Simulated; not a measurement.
**BaIF: input, output and frames of a trajectory**

All numbers below come from DFT PBE, scalar-relativistic, plane waves, PAW. The runs took a 420 eV cutoff, a shifted (0.5, 0.0, 0.5 steps) 2×1×2 mesh and Fermi–Dirac smearing (0.039 eV). The mesh is coarse. No spin polarisation.

18 atoms, starting at 1.01 times the perfect crystal's volume (space group P4/nmm, the cell as given, not relaxed at this level); Nosé–Hoover thermostat at 450 K, fixed cell; 23 steps of 1 fs. The run is short and not equilibrated.

The calculation finished and met its thresholds.

The run took 2.1 min on 4 threads of Arm Neoverse N1, with other jobs on the host, peak memory 1.1 GiB.

Command:
```bash
dft run input.yaml --threads 4 --pin off --max-ram 5120MiB --backend cpu --events-out ev --progress --plain --runs-dir out
```

Input:
```yaml
crystal:
  lattice:
    - [-4.6694619076, 4.6694619076, 0.0]
    - [0.0, 0.0, -7.9884520216]
    - [-4.6694619076, -9.3389238152, 0.0]
  atoms:
    - { symbol: Ba, position: [0.0, 0.8296, 0.5] }
    - { symbol: Ba, position: [0.3333333333, 0.8296, 0.1666666667] }
    - { symbol: Ba, position: [0.6666666667, 0.8296, 0.8333333333] }
    - { symbol: Ba, position: [0.5, 0.1704, 0.5] }
    - { symbol: Ba, position: [0.8333333333, 0.1704, 0.1666666667] }
    - { symbol: Ba, position: [0.1666666667, 0.1704, 0.8333333333] }
    - { symbol: I, position: [0.0, 0.3478, 0.5] }
    - { symbol: I, position: [0.3333333333, 0.3478, 0.1666666667] }
    - { symbol: I, position: [0.6666666667, 0.3478, 0.8333333333] }
    - { symbol: I, position: [0.5, 0.6522, 0.5] }
    - { symbol: I, position: [0.8333333333, 0.6522, 0.1666666667] }
    - { symbol: I, position: [0.1666666667, 0.6522, 0.8333333333] }
    - { symbol: F, position: [0.3333333333, 0.0, 0.6666666667] }
    - { symbol: F, position: [0.6666666667, 0.0, 0.3333333333] }
    - { symbol: F, position: [0.0, 0.0, 0.0] }
    - { symbol: F, position: [0.1666666667, 0.0, 0.3333333333] }
    - { symbol: F, position: [0.5, 0.0, 0.0] }
    - { symbol: F, position: [0.8333333333, 0.0, 0.6666666667] }
basis:
  ecutwfc: 420
kpoints:
  mp_grid: { grid: [2, 1, 2], shift: [0.5, 0.0, 0.5] }
hamiltonian:
  xc: pbe
scf:
  occupations: { method: fermi_dirac, width: 0.0388 }
  lower_state_search: "off"
  convergence: { dr2_threshold: 1.0e-07 }
output:
  forces: true
  stress: true
md:
  timestep: 1.0
  n_steps: 23
  ensemble: nvt_nose_hoover
  temperature: 450.0
  initial_velocities: maxwell_boltzmann
  seed: 95404
```

Output (its end):
```
...
SCF converged after 5 iterations
Free energy (F): -85659.412840 eV
Harris-Foulkes:  -85659.412840 eV  (|F-HF|=1.62e-8)
Internal energy: -85659.412840 eV  (E = F + TS)
E sigma→0 (E₀):  -85659.412840 eV
Fermi energy:    8.445415 eV
--- Per-component energies (eV) ---
  E_band       = -2569.431730
  E_kinetic    = 3390.943507
  E_local      = -17017.079671  (includes V_loc(G=0)·N_el)
  E_nonlocal   = 239.773384
  E_hartree    = 8073.209889
  E_xc         = -2265.875383
  E_vxc        = -2212.089383  (∫ρ·V_xc dr)
  E_paw        = -61458.988608  (= ΣΔE_a)
  E_vpaw       = -3117.418981  (= ΣTr[D̂ρ^β])
  E_aug_tail   = 0.012252  (compensation charges beyond the density's cutoff)
  E_ewald      = -16621.408210
  E_smearing   = -0.000000  (= −TS)
  E_closure    = 0.000000  (closes the sum)
  Σ components = -85659.412840   (vs F -85659.412840, Δ=0.00e0)
--- Forces (eV/Å), atoms counted from 1 ---
  atom   1  Ba    -0.14661997     0.09917593    -0.05511627
  atom   2  Ba    -0.44656809     0.04127437     0.22069321
  atom   3  Ba     0.25852281    -0.11617721     0.10532360
  atom   4  Ba    -0.13614988    -0.12663928    -0.11657205
  atom   5  Ba     0.01875484    -0.35611180    -0.16883774
  atom   6  Ba    -0.33316133     0.16359082    -0.25221267
  atom   7  I      0.12202260     0.15093965    -0.19539682
  atom   8  I     -0.03764883    -0.13089455     0.02765666
  atom   9  I      0.08995802    -0.03674941    -0.02761662
  atom  10  I     -0.17296761    -0.21129192    -0.00843856
  atom  11  I      0.15765489    -0.01371089     0.01608986
  atom  12  I     -0.02315999     0.07989787    -0.01185809
  atom  13  F     -0.15007349     0.11416720     0.21053363
  atom  14  F      0.03343333    -0.01040755    -0.06707788
  atom  15  F      0.35833494     0.06322517    -0.48742211
  atom  16  F      0.15854924     0.10465675    -0.13356636
  atom  17  F     -0.04655499     0.21445605     0.40424368
  atom  18  F      0.29580421    -0.02938193     0.53959998
  max |Σ_I F_I| component: 1.31e-4 eV/Å
--- Stress (GPa, compression-positive) ---
        0.496831       0.025244      -0.032371
        0.025244       0.432003       0.078869
       -0.032371       0.078869       3.631304
  P = ⅓ Tr σ = 1.5200 GPa (15.200 kbar)
--- MD trajectory: 23 steps, t = 0.0 → 23.0 fs ---
  final state: T = 339.3 K   F+E_penalty+E_count = -85659.41283967 eV   E_kin = 0.745502 eV
  conserved energy: peak-to-peak 7.658e-5 eV (4.254e-6 eV/atom) over 23.0 fs
```

Frames along the run (Å, eV/Å; dE is the potential energy from the first frame):

```xyz
18
Lattice="-4.669 4.669 0.000 0.000 0.000 -7.988 -4.669 -9.339 0.000" Properties=species:S:1:pos:R:3:forces:R:3 pbc="T T T" time_fs=0.00 dE_eV=0.0000 T_K=450
Ba   -2.335   -4.669   -6.627    0.000    0.000    0.081
Ba   -2.335    0.000   -6.627    0.000    0.000    0.081
Ba   -7.004   -4.669   -6.627    0.000    0.000    0.081
Ba   -4.669   -2.335   -1.361    0.000    0.000   -0.081
Ba   -4.669    2.335   -1.361    0.000    0.000   -0.081
Ba   -4.669   -7.004   -1.361    0.000    0.000   -0.081
I    -2.335   -4.669   -2.778    0.000    0.000   -0.060
I    -2.335    0.000   -2.778    0.000    0.000   -0.060
I    -7.004   -4.669   -2.778    0.000    0.000   -0.060
I    -4.669   -2.335   -5.210    0.000    0.000    0.060
I    -4.669    2.335   -5.210    0.000    0.000    0.060
I    -4.669   -7.004   -5.210    0.000    0.000    0.060
F    -4.669   -4.669    0.000    0.000    0.000    0.000
F    -4.669    0.000    0.000    0.000    0.000    0.000
F     0.000    0.000    0.000    0.000    0.000    0.000
F    -2.335   -2.335    0.000    0.000    0.000    0.000
F    -2.335    2.335    0.000    0.000    0.000    0.000
F    -7.004   -2.335    0.000    0.000    0.000    0.000
18
Lattice="-4.669 4.669 0.000 0.000 0.000 -7.988 -4.669 -9.339 0.000" Properties=species:S:1:pos:R:3:forces:R:3 pbc="T T T" time_fs=2.00 dE_eV=0.0018 T_K=449
Ba   -2.332   -4.673   -6.625   -0.014    0.004    0.067
Ba   -2.332    0.000   -6.625   -0.031    0.003    0.089
Ba   -7.006   -4.669   -6.631    0.024   -0.014    0.079
Ba   -4.665   -2.333   -1.362   -0.012   -0.013   -0.085
Ba   -4.673    2.340   -1.359    0.001   -0.032   -0.088
Ba   -4.666   -7.008   -1.362   -0.023    0.012   -0.094
I    -2.338   -4.674   -2.775    0.011    0.014   -0.073
I    -2.334    0.006   -2.782   -0.003   -0.011   -0.052
I    -7.009   -4.671   -2.782    0.008   -0.002   -0.056
I    -4.665   -2.330   -5.208   -0.018   -0.021    0.051
I    -4.675    2.333   -5.207    0.016    0.000    0.055
I    -4.668   -7.004   -5.212   -0.002    0.008    0.054
F    -4.665   -4.674   -0.007   -0.016    0.012    0.022
F    -4.671    0.000    0.002    0.003    0.000   -0.006
F    -0.009   -0.007    0.018    0.026    0.007   -0.043
F    -2.341   -2.339    0.006    0.015    0.010   -0.014
F    -2.335    2.327   -0.015   -0.005    0.026    0.042
F    -7.009   -2.341   -0.018    0.021    0.000    0.052
18
Lattice="-4.669 4.669 0.000 0.000 0.000 -7.988 -4.669 -9.339 0.000" Properties=species:S:1:pos:R:3:forces:R:3 pbc="T T T" time_fs=4.00 dE_eV=0.0082 T_K=446
Ba   -2.328   -4.677   -6.622   -0.028    0.010    0.052
Ba   -2.329    0.001   -6.623   -0.063    0.005    0.098
Ba   -7.008   -4.669   -6.635    0.047   -0.027    0.077
Ba   -4.660   -2.331   -1.364   -0.024   -0.025   -0.089
Ba   -4.677    2.346   -1.356    0.001   -0.065   -0.094
Ba   -4.662   -7.011   -1.362   -0.047    0.024   -0.107
I    -2.341   -4.678   -2.772    0.022    0.028   -0.086
I    -2.333    0.012   -2.786   -0.006   -0.023   -0.044
I    -7.013   -4.672   -2.786    0.015   -0.005   -0.051
I    -4.660   -2.326   -5.206   -0.036   -0.041    0.042
I    -4.681    2.330   -5.204    0.032   -0.001    0.050
I    -4.667   -7.004   -5.213   -0.005    0.016    0.047
F    -4.661   -4.679   -0.013   -0.032    0.023    0.044
F    -4.673    0.000    0.004    0.006   -0.001   -0.013
F    -0.017   -0.013    0.036    0.053    0.014   -0.086
F    -2.348   -2.342    0.012    0.029    0.020   -0.027
F    -2.335    2.319   -0.030   -0.010    0.050    0.084
F    -7.015   -2.348   -0.035    0.044   -0.001    0.104
18
Lattice="-4.669 4.669 0.000 0.000 0.000 -7.988 -4.669 -9.339 0.000" Properties=species:S:1:pos:R:3:forces:R:3 pbc="T T T" time_fs=6.00 dE_eV=0.0190 T_K=441
Ba   -2.325   -4.680   -6.619   -0.042    0.016    0.038
Ba   -2.326    0.001   -6.620   -0.098    0.008    0.107
Ba   -7.010   -4.669   -6.638    0.071   -0.039    0.076
Ba   -4.655   -2.328   -1.365   -0.035   -0.038   -0.092
Ba   -4.681    2.352   -1.354    0.002   -0.097   -0.101
Ba   -4.659   -7.015   -1.363   -0.073    0.037   -0.121
I    -2.345   -4.682   -2.768    0.033    0.041   -0.098
I    -2.332    0.018   -2.789   -0.010   -0.035   -0.036
I    -7.018   -4.673   -2.790    0.023   -0.008   -0.047
I    -4.655   -2.322   -5.203   -0.053   -0.061    0.034
I    -4.686    2.328   -5.201    0.048   -0.002    0.045
I    -4.665   -7.003   -5.215   -0.007    0.023    0.040
F    -4.656   -4.684   -0.020   -0.047    0.035    0.066
F    -4.675    0.001    0.007    0.009   -0.002   -0.019
F    -0.026   -0.020    0.054    0.083    0.020   -0.130
F    -2.354   -2.346    0.017    0.044    0.030   -0.040
F    -2.336    2.311   -0.045   -0.015    0.073    0.124
F    -7.020   -2.354   -0.053    0.069   -0.003    0.155
18
Lattice="-4.669 4.669 0.000 0.000 0.000 -7.988 -4.669 -9.339 0.000" Properties=species:S:1:pos:R:3:forces:R:3 pbc="T T T" time_fs=8.00 dE_eV=0.0341 T_K=434
Ba   -2.322   -4.684   -6.617   -0.055    0.024    0.025
Ba   -2.324    0.002   -6.618   -0.135    0.011    0.119
Ba   -7.012   -4.669   -6.642    0.094   -0.050    0.076
Ba   -4.650   -2.326   -1.366   -0.047   -0.050   -0.096
Ba   -4.685    2.357   -1.351    0.003   -0.129   -0.108
Ba   -4.655   -7.018   -1.363   -0.101    0.050   -0.137
I    -2.348   -4.686   -2.765    0.044    0.055   -0.111
I    -2.331    0.024   -2.793   -0.013   -0.047   -0.028
I    -7.023   -4.675   -2.794    0.031   -0.011   -0.044
I    -4.650   -2.317   -5.201   -0.069   -0.081    0.026
I    -4.692    2.326   -5.197    0.063   -0.003    0.041
I    -4.664   -7.003   -5.216   -0.009    0.031    0.034
F    -4.652   -4.689   -0.026   -0.062    0.046    0.086
F    -4.677    0.001    0.009    0.012   -0.003   -0.025
F    -0.034   -0.026    0.071    0.114    0.026   -0.174
F    -2.361   -2.350    0.023    0.058    0.040   -0.053
F    -2.336    2.303   -0.059   -0.020    0.095    0.163
F    -7.024   -2.361   -0.070    0.094   -0.006    0.207
18
Lattice="-4.669 4.669 0.000 0.000 0.000 -7.988 -4.669 -9.339 0.000" Properties=species:S:1:pos:R:3:forces:R:3 pbc="T T T" time_fs=10.00 dE_eV=0.0533 T_K=426
Ba   -2.319   -4.688   -6.614   -0.069    0.032    0.013
Ba   -2.321    0.002   -6.616   -0.174    0.015    0.131
Ba   -7.014   -4.668   -6.646    0.117   -0.061    0.078
Ba   -4.646   -2.324   -1.367   -0.059   -0.061   -0.099
Ba   -4.689    2.363   -1.349    0.003   -0.161   -0.116
Ba   -4.652   -7.022   -1.364   -0.130    0.064   -0.153
I    -2.351   -4.690   -2.762    0.055    0.069   -0.123
I    -2.329    0.030   -2.796   -0.016   -0.058   -0.021
I    -7.027   -4.676   -2.797    0.039   -0.014   -0.041
I    -4.645   -2.313   -5.199   -0.085   -0.100    0.019
I    -4.698    2.324   -5.194    0.078   -0.004    0.037
I    -4.663   -7.003   -5.218   -0.011    0.039    0.027
F    -4.648   -4.693   -0.033   -0.077    0.057    0.106
F    -4.678    0.001    0.011    0.015   -0.003   -0.032
F    -0.042   -0.033    0.088    0.146    0.031   -0.219
F    -2.367   -2.354    0.029    0.073    0.049   -0.066
F    -2.337    2.296   -0.073   -0.025    0.116    0.201
F    -7.029   -2.367   -0.086    0.121   -0.009    0.257
18
Lattice="-4.669 4.669 0.000 0.000 0.000 -7.988 -4.669 -9.339 0.000" Properties=species:S:1:pos:R:3:forces:R:3 pbc="T T T" time_fs=13.00 dE_eV=0.0888 T_K=410
Ba   -2.314   -4.693   -6.610   -0.088    0.045   -0.005
Ba   -2.317    0.003   -6.612   -0.235    0.020    0.151
Ba   -7.017   -4.668   -6.651    0.150   -0.075    0.081
Ba   -4.639   -2.321   -1.369   -0.077   -0.078   -0.104
Ba   -4.694    2.371   -1.345    0.005   -0.208   -0.127
Ba   -4.647   -7.027   -1.365   -0.175    0.086   -0.177
I    -2.356   -4.696   -2.757    0.071    0.089   -0.141
I    -2.328    0.039   -2.802   -0.021   -0.076   -0.010
I    -7.034   -4.678   -2.803    0.050   -0.019   -0.037
I    -4.638   -2.307   -5.196   -0.108   -0.128    0.010
I    -4.706    2.321   -5.189    0.098   -0.006    0.031
I    -4.661   -7.003   -5.220   -0.014    0.049    0.017
F    -4.642   -4.700   -0.042   -0.097    0.072    0.135
F    -4.681    0.002    0.014    0.019   -0.005   -0.041
F    -0.054   -0.042    0.113    0.196    0.039   -0.285
F    -2.376   -2.359    0.037    0.094    0.063   -0.084
F    -2.337    2.285   -0.094   -0.031    0.144    0.255
F    -7.036   -2.377   -0.110    0.162   -0.014    0.331
18
Lattice="-4.669 4.669 0.000 0.000 0.000 -7.988 -4.669 -9.339 0.000" Properties=species:S:1:pos:R:3:forces:R:3 pbc="T T T" time_fs=15.00 dE_eV=0.1163 T_K=397
Ba   -2.311   -4.697   -6.608   -0.100    0.055   -0.016
Ba   -2.314    0.004   -6.609   -0.277    0.024    0.165
Ba   -7.019   -4.668   -6.655    0.172   -0.084    0.084
Ba   -4.634   -2.319   -1.370   -0.088   -0.088   -0.107
Ba   -4.698    2.377   -1.342    0.007   -0.239   -0.135
Ba   -4.643   -7.030   -1.366   -0.207    0.101   -0.194
I    -2.359   -4.700   -2.754    0.081    0.102   -0.153
I    -2.327    0.044   -2.805   -0.025   -0.087   -0.002
I    -7.039   -4.679   -2.807    0.058   -0.023   -0.034
I    -4.633   -2.303   -5.193   -0.123   -0.146    0.005
I    -4.711    2.318   -5.186    0.112   -0.007    0.028
I    -4.659   -7.002   -5.222   -0.016    0.056    0.011
F    -4.638   -4.705   -0.047   -0.110    0.082    0.153
F    -4.683    0.002    0.016    0.022   -0.006   -0.047
F    -0.061   -0.048    0.129    0.230    0.044   -0.329
F    -2.382   -2.362    0.042    0.108    0.072   -0.095
F    -2.338    2.279   -0.107   -0.035    0.161    0.289
F    -7.040   -2.383   -0.125    0.190   -0.018    0.377
18
Lattice="-4.669 4.669 0.000 0.000 0.000 -7.988 -4.669 -9.339 0.000" Properties=species:S:1:pos:R:3:forces:R:3 pbc="T T T" time_fs=17.00 dE_eV=0.1463 T_K=384
Ba   -2.308   -4.700   -6.605   -0.113    0.066   -0.026
Ba   -2.312    0.004   -6.607   -0.320    0.028    0.179
Ba   -7.021   -4.668   -6.659    0.194   -0.093    0.088
Ba   -4.629   -2.317   -1.372   -0.100   -0.098   -0.110
Ba   -4.702    2.382   -1.340    0.009   -0.269   -0.144
Ba   -4.640   -7.033   -1.366   -0.239    0.116   -0.210
I    -2.363   -4.704   -2.751    0.092    0.115   -0.165
I    -2.326    0.050   -2.809   -0.028   -0.099    0.005
I    -7.043   -4.681   -2.811    0.066   -0.026   -0.032
I    -4.629   -2.299   -5.191   -0.136   -0.163    0.001
I    -4.717    2.316   -5.183    0.124   -0.009    0.024
I    -4.658   -7.002   -5.223   -0.018    0.063    0.005
F    -4.635   -4.709   -0.053   -0.121    0.091    0.169
F    -4.684    0.002    0.018    0.025   -0.007   -0.052
F    -0.068   -0.055    0.144    0.264    0.049   -0.371
F    -2.388   -2.366    0.047    0.121    0.081   -0.105
F    -2.339    2.272   -0.119   -0.039    0.176    0.321
F    -7.043   -2.390   -0.140    0.218   -0.021    0.422
18
Lattice="-4.669 4.669 0.000 0.000 0.000 -7.988 -4.669 -9.339 0.000" Properties=species:S:1:pos:R:3:forces:R:3 pbc="T T T" time_fs=19.00 dE_eV=0.1783 T_K=369
Ba   -2.305   -4.704   -6.602   -0.124    0.077   -0.036
Ba   -2.310    0.005   -6.604   -0.363    0.032    0.194
Ba   -7.023   -4.668   -6.662    0.216   -0.101    0.093
Ba   -4.625   -2.315   -1.373   -0.112   -0.108   -0.113
Ba   -4.706    2.388   -1.338    0.012   -0.299   -0.152
Ba   -4.637   -7.037   -1.367   -0.271    0.132   -0.225
I    -2.366   -4.708   -2.748    0.102    0.128   -0.175
I    -2.325    0.056   -2.813   -0.031   -0.110    0.013
I    -7.048   -4.682   -2.815    0.074   -0.030   -0.031
I    -4.624   -2.294   -5.189   -0.149   -0.180   -0.003
I    -4.722    2.314   -5.180    0.136   -0.010    0.022
I    -4.657   -7.002   -5.225   -0.019    0.069   -0.001
F    -4.632   -4.713   -0.058   -0.132    0.100    0.184
F    -4.686    0.002    0.019    0.027   -0.008   -0.057
F    -0.074   -0.061    0.158    0.297    0.054   -0.412
F    -2.393   -2.369    0.052    0.134    0.089   -0.116
F    -2.340    2.266   -0.131   -0.042    0.191    0.351
F    -7.047   -2.397   -0.153    0.245   -0.024    0.464
18
Lattice="-4.669 4.669 0.000 0.000 0.000 -7.988 -4.669 -9.339 0.000" Properties=species:S:1:pos:R:3:forces:R:3 pbc="T T T" time_fs=21.00 dE_eV=0.2115 T_K=354
Ba   -2.302   -4.708   -6.600   -0.136    0.088   -0.046
Ba   -2.307    0.005   -6.602   -0.406    0.037    0.208
Ba   -7.025   -4.668   -6.666    0.237   -0.109    0.099
Ba   -4.620   -2.313   -1.375   -0.124   -0.118   -0.115
Ba   -4.710    2.393   -1.336    0.015   -0.328   -0.160
Ba   -4.633   -7.040   -1.368   -0.302    0.148   -0.240
I    -2.369   -4.712   -2.745    0.112    0.140   -0.186
I    -2.324    0.062   -2.816   -0.035   -0.121    0.020
I    -7.053   -4.683   -2.819    0.082   -0.033   -0.029
I    -4.620   -2.290   -5.187   -0.162   -0.196   -0.006
I    -4.728    2.312   -5.176    0.147   -0.012    0.019
I    -4.655   -7.001   -5.226   -0.021    0.075   -0.007
F    -4.629   -4.716   -0.062   -0.142    0.107    0.198
F    -4.688    0.002    0.021    0.030   -0.009   -0.062
F    -0.080   -0.067    0.172    0.329    0.058   -0.451
F    -2.398   -2.371    0.056    0.147    0.097   -0.125
F    -2.340    2.260   -0.142   -0.045    0.203    0.379
F    -7.049   -2.403   -0.166    0.272   -0.027    0.504
18
Lattice="-4.669 4.669 0.000 0.000 0.000 -7.988 -4.669 -9.339 0.000" Properties=species:S:1:pos:R:3:forces:R:3 pbc="T T T" time_fs=23.00 dE_eV=0.2454 T_K=339
Ba   -2.300   -4.711   -6.597   -0.147    0.099   -0.055
Ba   -2.305    0.006   -6.599   -0.447    0.041    0.221
Ba   -7.026   -4.668   -6.669    0.259   -0.116    0.105
Ba   -4.616   -2.311   -1.376   -0.136   -0.127   -0.117
Ba   -4.713    2.398   -1.333    0.019   -0.356   -0.169
Ba   -4.630   -7.043   -1.369   -0.333    0.164   -0.252
I    -2.372   -4.716   -2.742    0.122    0.151   -0.195
I    -2.323    0.068   -2.820   -0.038   -0.131    0.028
I    -7.057   -4.685   -2.822    0.090   -0.037   -0.028
I    -4.615   -2.286   -5.185   -0.173   -0.211   -0.008
I    -4.733    2.310   -5.173    0.158   -0.014    0.016
I    -4.654   -7.001   -5.228   -0.023    0.080   -0.012
F    -4.626   -4.720   -0.066   -0.150    0.114    0.211
F    -4.689    0.002    0.023    0.033   -0.010   -0.067
F    -0.085   -0.072    0.184    0.358    0.063   -0.487
F    -2.403   -2.374    0.060    0.159    0.105   -0.134
F    -2.341    2.255   -0.153   -0.047    0.214    0.404
F    -7.051   -2.410   -0.178    0.296   -0.029    0.540
```